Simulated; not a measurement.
# Mg3BH3O6: a single-point run

Wanted: field gradients for Mg3BH3O6.

Program: an electronic-structure code. Level of theory: DFT, PBE, plane-wave PAW, default files, scalar-relativistic. These are calculated values, not measurements.

## (1) Starting point

Symmetry: P6_3/m, No. 176, hexagonal system. The conventional cell has a = 9.116 Å, b = 9.116 Å, c = 3.206 Å, α = 90.00°, β = 90.00°, γ = 120.00°. Mg (site symmetry m) is surrounded by 6 O at 2.07 to 2.17 Å. B (site symmetry -6) has 3 O at 1.40 Å as nearest neighbours. H (site symmetry m) is surrounded by 1 O at 0.97 Å. O (site symmetry m) is surrounded by 1 B at 1.40 Å. Around O (site symmetry m) lie 1 H at 0.97 Å.

As a file:

```
CELL_PARAMETERS angstrom
9.11639 0.00000 0.00000
-4.55819 7.89503 0.00000
0.00000 0.00000 3.20621
ATOMIC_POSITIONS crystal
Mg 0.62398 0.65666 0.75000
Mg 0.65666 0.03268 0.25000
Mg 0.34334 0.96732 0.75000
Mg 0.37602 0.34334 0.25000
Mg 0.96732 0.62398 0.25000
Mg 0.03268 0.37602 0.75000
B 0.33333 0.66667 0.25000
B 0.66667 0.33333 0.75000
H 0.16632 0.17105 0.75000
H 0.82895 0.99527 0.75000
H 0.17105 0.00473 0.25000
H 0.99527 0.16632 0.25000
H 0.00473 0.83368 0.75000
H 0.83368 0.82895 0.25000
O 0.39839 0.84233 0.25000
O 0.84233 0.44394 0.75000
O 0.91398 0.20604 0.25000
O 0.20604 0.29206 0.75000
O 0.15767 0.55606 0.25000
O 0.44394 0.60161 0.25000
O 0.29206 0.08602 0.25000
O 0.55606 0.39839 0.75000
O 0.79396 0.70794 0.25000
O 0.08602 0.79396 0.75000
O 0.60161 0.15767 0.75000
O 0.70794 0.91398 0.75000
```

## (2) Running it

input.yaml reads:

```yaml
crystal:
  lattice:
    - [9.1163898568, 0.0, 0.0]
    - [-4.5581949284, 7.8950252068, 0.0]
    - [0.0, 0.0, 3.206209]
  atoms:
    - { symbol: Mg, position: [0.62397799, 0.65665699, 0.75] }
    - { symbol: Mg, position: [0.65665699, 0.032679, 0.25] }
    - { symbol: Mg, position: [0.34334301, 0.967321, 0.75] }
    - { symbol: Mg, position: [0.37602201, 0.34334301, 0.25] }
    - { symbol: Mg, position: [0.967321, 0.62397799, 0.25] }
    - { symbol: Mg, position: [0.032679, 0.37602201, 0.75] }
    - { symbol: B, position: [0.3333333333, 0.6666666667, 0.25] }
    - { symbol: B, position: [0.6666666667, 0.3333333333, 0.75] }
    - { symbol: H, position: [0.16632399, 0.17105299, 0.75] }
    - { symbol: H, position: [0.82894701, 0.995271, 0.75] }
    - { symbol: H, position: [0.17105299, 0.004729, 0.25] }
    - { symbol: H, position: [0.995271, 0.16632399, 0.25] }
    - { symbol: H, position: [0.004729, 0.83367601, 0.75] }
    - { symbol: H, position: [0.83367601, 0.82894701, 0.25] }
    - { symbol: O, position: [0.39839499, 0.84233299, 0.25] }
    - { symbol: O, position: [0.84233299, 0.443938, 0.75] }
    - { symbol: O, position: [0.91397799, 0.20603699, 0.25] }
    - { symbol: O, position: [0.20603699, 0.292059, 0.75] }
    - { symbol: O, position: [0.15766701, 0.556062, 0.25] }
    - { symbol: O, position: [0.443938, 0.60160501, 0.25] }
    - { symbol: O, position: [0.292059, 0.08602201, 0.25] }
    - { symbol: O, position: [0.556062, 0.39839499, 0.75] }
    - { symbol: O, position: [0.79396301, 0.707941, 0.25] }
    - { symbol: O, position: [0.08602201, 0.79396301, 0.75] }
    - { symbol: O, position: [0.60160501, 0.15766701, 0.75] }
    - { symbol: O, position: [0.707941, 0.91397799, 0.75] }
kpoints:
  mp_grid: { grid: [3, 3, 7] }
scf:
  occupations: { method: fermi_dirac, width: 0.02 }
  mixing: { algorithm: anderson, beta: 0.005, ndim: 1 }
  max_iter: 50
hamiltonian:
  xc: pbe
  pseudopotentials: { kind: paw }
output:
  forces: true
  stress: true
  populations: true
  efg:
    quadrupole_moments_barn: { Mg: 0.1994, B: 0.04059, H: 0.00285783, O: -0.02558 }
    contact_densities: true
```

Launch:

```
dft run input.yaml --threads 1 --pin off --max-ram 2560MiB --backend cpu --events-out ev --progress --plain --runs-dir out
```

What happens when this is run?

This run ends as converged. That alone doesn't make the input a sound one.

In the input, scf.mixing.algorithm is anderson; scf.mixing.beta is 0.005; scf.mixing.ndim is 1. What could go wrong: mixing too weak. The residual crept for many cycles and then fell at once, which so weak a step can't do by itself: the program changed its mixing. Several mixing settings were changed at once, so this run can't tell how much each is to blame.

The test: delete scf.mixing.algorithm, scf.mixing.beta and scf.mixing.ndim (the default then holds).

Time and hardware: of two timed runs behind this (inputs of 26 atoms), the shorter took 22 s of wall time and the longer 92 s, on one thread of Intel Xeon Platinum 8488C (Sapphire Rapids). The hosts were shared, so the times are rough. The program was a development build.
